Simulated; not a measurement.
## MoC under pressure: fit and missing row

MoC, P-6m2, a = 2.916 Å, c = 2.824 Å. The structure is a Materials Project entry; whether it is the stable form wasn't checked. The program: PBE, PAW, 420 eV, Γ-centred 18×18×14 mesh on 2 atoms, Gaussian smearing 0.10 eV; no spin polarisation. Cell and atoms are relaxed at each pressure, and no other structure is tried, so the rows at high pressure may lie past a change of phase.

| V (Å³/atom) | P (GPa) |
| --- | --- |
| 9.462 | 40.01 |
| 9.877 | 19.96 |
| 10.122 | 9.99 |
| ? | 4.99 |
| 10.342 | 2.00 |
| 10.401 | 0.01 |
| 10.463 | -2.02 |

Task: Take V0 = 10.401 Å³/atom, count pressures from its P0 = 0.01 GPa, fit the third-order Birch–Murnaghan form to the other rows, and predict the missing volume.

Result: With the Eulerian strain f = ½[(V0/V)^(2/3) − 1] and y = (P − P0)/[3f(1 + 2f)^(5/2)], the form is the line y = B0 + 1.5 B0 (B0′ − 4) f. Rows (f, y): 0.03256, 349.8; 0.01753, 348.0; 0.00915, 347.5; 0.00190, 345.8; -0.00198, 345.2. Means f = 0.01183, y = 347.26; Σ(Δf)² = 0.0007587, ΣΔfΔy = 0.09918; the slope is their ratio. y = 345.7 + 130.7 f GPa, so B0 = 345.7 GPa and B0′ = 4 + 2 × (130.7)/(3 × 345.7) = 4.25. P = 4.99 GPa is met at f = 0.00468 (y = 346.31), so V = V0 (1 + 2f)^(−3/2) = 10.257 Å³/atom. The run gave 10.256 Å³/atom, so the fit is 0.001 Å³/atom too high, a small miss on the scale of the series.

Time and hardware: 7 of the runs behind this (inputs of 2 atoms) took 42 to 72 s of wall time each (median 51 s), on one thread (processor not recorded). For example: PBE cell relaxation, 55 s. The program was a development build.
